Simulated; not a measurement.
Zn in Se

These are results of DFT PBE+D3(BJ), scalar-relativistic, plane waves, PAW, not measurements.

Cutoff 420 eV; k points 12×12×6 on the computed 3-atom cell (Γ-centred); Gaussian smearing, width 0.02 eV; no spin polarisation for the host; each changed cell takes a mesh and smearing chosen by its own gap and starts from the host's moments or customary ones, or runs without spin. Cells and atoms are relaxed to the nearest stationary point that keeps the symmetry of their start (forces under 0.02 to 0.04 eV/Å, stress under 0.1 to 0.2 GPa); energies are at zero smearing, without zero-point or thermal terms.

Relaxed host (gap on the mesh 0.52 eV):

```
Se
1.0
     4.07277    0.00000    0.00000
    -2.03639    3.52712    0.00000
     0.00000    0.00000    5.12524
Se
3
Cartesian
  1.0054 0.0000 0.8542
  -0.5027 0.8707 4.2710
  1.5337 2.6564 2.5626
```

Cases: (1) 1 Zn in a 2×2×1 repeat of the cell, at (0.194 0.000 0.667) in fractions of that repeat, 2.33 Å from the nearest atom of the relaxed host.

The table gives the energy per Zn taken from Zn metal (negative: uptake is favourable), the mean voltage, the swelling and the final surroundings.

```json
{"case": "1", "formula": "ZnSe12", "energy per Zn (eV)": "1.13", "mean voltage (V)": "-0.57", "ΔV (%)": "+6.2", "principal strains (%)": "+14.2 -0.7 -6.4", "nearest host atoms of the first Zn": "6 (Se) from 2.64 Å", "gap (eV)": "0"}
```

Each ion keeps what symmetry its start has, so a lower place off a symmetric site can be missed, above all for H.

Voltages count 2 electrons per Zn and hold for the ions inside the host, not for its break-up into other phases.

Relaxed structure of case 1:

```cif
data_structure
_symmetry_space_group_name_H-M 'C2'
_symmetry_Int_Tables_number 5
_cell_length_a 13.5209
_cell_length_b 9.3016
_cell_length_c 4.9808
_cell_angle_alpha 90.000
_cell_angle_beta 93.323
_cell_angle_gamma 90.000
_cell_volume 625.36
loop_
_atom_site_label
_atom_site_type_symbol
_atom_site_symmetry_multiplicity
_atom_site_Wyckoff_symbol
_atom_site_fract_x
_atom_site_fract_y
_atom_site_fract_z
_atom_site_occupancy
Se1 Se 2 a 0.50000 0.62673 0.00000 1
Se2 Se 4 c 0.73675 0.84931 0.98347 1
Se3 Se 2 a 0.50000 0.17950 0.00000 1
Se4 Se 4 c 0.43809 0.40555 0.65744 1
Se5 Se 4 c 0.18323 0.15905 0.65638 1
Se6 Se 4 c 0.43822 0.98286 0.66634 1
Se7 Se 4 c 0.69366 0.18226 0.68526 1
Zn1 Zn 2 b 0.50000 0.73015 0.50000 1
```

Spin polarisation was left out, and a magnetic state may lie lower.

Cost: 3 runs of about 14 core-minutes in all, on Intel Xeon 6975P-C (Granite Rapids) (shared hosts).